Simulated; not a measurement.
The system is Ag2S.

```
CELL_PARAMETERS angstrom
0.00000 3.12399 3.12399
3.12399 0.00000 3.12399
3.12399 3.12399 0.00000
ATOMIC_POSITIONS crystal
Ag 0.25000 0.25000 0.25000
Ag 0.75000 0.75000 0.75000
S 0.00000 0.00000 0.00000
```

The cell is a database's computed one.

- Program: an electronic-structure code
- Task: relaxation of cell and atoms
- Functional: BLYP
- Potentials or basis: built-in PAW
- Cutoff: 420 eV (not typed: the program's choice for these potentials)
- k mesh: 7 × 7 × 7
- Occupations: fermi-dirac, width 0.05 eV
- Spin: no spin polarisation

At the start: volume 20.33 Å³/atom.

Where does the relaxation end?

It ends after 5 steps and the volume is 22.03 Å³/atom (+8.4 %); space group Fm-3m (No. 225, to 0.05 Å).

The path:
```csv
step,energy change (eV),largest force (eV/Å),volume (Å³)
1,0.0000,0.0000,60.98
2,-0.0696,0.0000,66.86
3,-0.0711,0.0000,66.20
4,-0.0712,0.0000,66.09
5,-0.0722,0.0000,66.09
```

Final structure:
```
CELL_PARAMETERS angstrom
0.00000 3.20895 3.20895
3.20895 0.00000 3.20895
3.20895 3.20895 0.00000
ATOMIC_POSITIONS crystal
Ag 0.25000 0.25000 0.25000
Ag 0.75000 0.75000 0.75000
S 0.00000 0.00000 0.00000
```

Caveat: the plane-wave basis is chosen anew once the cell has moved, so the energies of steps on either side of that aren't comparable; the PAW data sets come from PBE, with cores solved anew for the run's functional, which leaves a small shift of forces and pressure.

Time and hardware: the BLYP cell relaxation behind this (3 atoms in its input) needed 1.4 s (wall time) on 2 threads of AMD EPYC 9R45 (Zen 5), with a peak memory of 0.49 GiB. The command was `dft run input.yaml --threads 2 --pin off --max-ram 5632MiB --backend cpu --events-out ev --progress --plain --runs-dir out`. The host was shared with other jobs. The program was a development build.
